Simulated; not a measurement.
## Sb2Ru from a semilocal functional to hybrids

Space group Pnnm (No. 58). a = 5.963 Å, b = 6.677 Å, c = 3.171 Å, α = 90.00°, β = 90.00°, γ = 90.00°
```csv
atom,site,symmetry,x,y,z
Sb,4g,..m,0.1810,0.3575,0.0000
Ru,2a,..2/m,0.0000,0.0000,0.0000
```

All runs: unnamed code, plane waves and PAW, scalar-relativistic (no spin–orbit coupling), 4×4×6 k-mesh, Gaussian smearing of 0.05 eV, no spin polarisation. Semilocal reference PBE: gap 0.08 eV, pressure 4.7 GPa. The hybrids carry no U.

Question: How do gap and pressure depend on the exact exchange?

Answer: 
```json
{"functional": "wPBEh", "gap": "0.67 eV", "pressure (GPa)": "1.4", "cutoff (eV)": "420", "core-seconds": "480"}
{"functional": "HSE06-type hybrid with a screening parameter of 0.15 Å⁻¹", "gap": "0.78 eV", "pressure (GPa)": "-0.6", "cutoff (eV)": "420", "core-seconds": "490"}
{"functional": "HSE06-type hybrid with an exact-exchange fraction of 0.35", "gap": "0.94 eV", "pressure (GPa)": "-2.3", "cutoff (eV)": "420", "core-seconds": "510"}
```

On shared hosts the hybrid runs at the reference's cutoff took roughly 23 to 25 times the core time of the semilocal one on the same mesh, with some more bands.

Caveats: core times come from shared hosts and scatter; gaps are read on a coarse mesh; spin–orbit coupling, left out, matters for gaps this small, and the order of the bands may change along the rows; stress loosely converged.

Hardware for the timed runs behind this: 4 threads of Arm Neoverse V1. The machines were shared with other jobs. The program was a development build.
